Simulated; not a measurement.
A plane-wave DFT run (scalar-relativistic PAW potentials unless the input names others): input and command.

```yaml
crystal:
  lattice:
    - [1.438, -6.12, 0.0]
    - [1.438, 6.12, 0.0]
    - [0.0, 0.0, 3.709]
  atoms:
    - { symbol: Al, position: [0.3163560862, 0.6836439138, 0.2455699732] }
    - { symbol: Al, position: [0.6834, 0.3166, 0.75] }
    - { symbol: H, position: [0.9798, 0.0202, 0.1196] }
    - { symbol: H, position: [0.0202, 0.9798, 0.6196] }
    - { symbol: O, position: [0.7099, 0.2901, 0.2687] }
    - { symbol: O, position: [0.2901, 0.7099, 0.7687] }
    - { symbol: O, position: [0.9182, 0.0818, 0.2656] }
    - { symbol: O, position: [0.0818, 0.9182, 0.7656] }
basis:
  ecutwfc: 420
kpoints:
  mp_grid: { grid: [8, 8, 6] }
hamiltonian:
  xc: pbe
  dispersion: d3bj
scf:
  occupations: { method: gaussian, width: 0.05 }
  max_iter: 80
output:
  forces: true
  eigenvalues: true
  stress: true
magnetization:
  spin_polarized: "yes please"
```

```bash
dft run input.yaml --threads 2 --pin off --max-ram 2560MiB --backend cpu --events-out ev --progress --plain --runs-dir out
```

Problem. What will the program do with this input?

Solution. The program refuses it, because of a value of the wrong type (magnetization.spin_polarized: not typed → "yes please"). Without that key it is accepted.

Abridged log:
```
Error: YAML parse error: error: line 30 column 19: invalid boolean (strict mode expects true/false)
  --> <input>:30:19
   |
28 |   stress: true
29 | magnetization:
30 |   spin_polarized: "yes please"
   |                   ^ invalid boolean (strict mode expects true/false)
```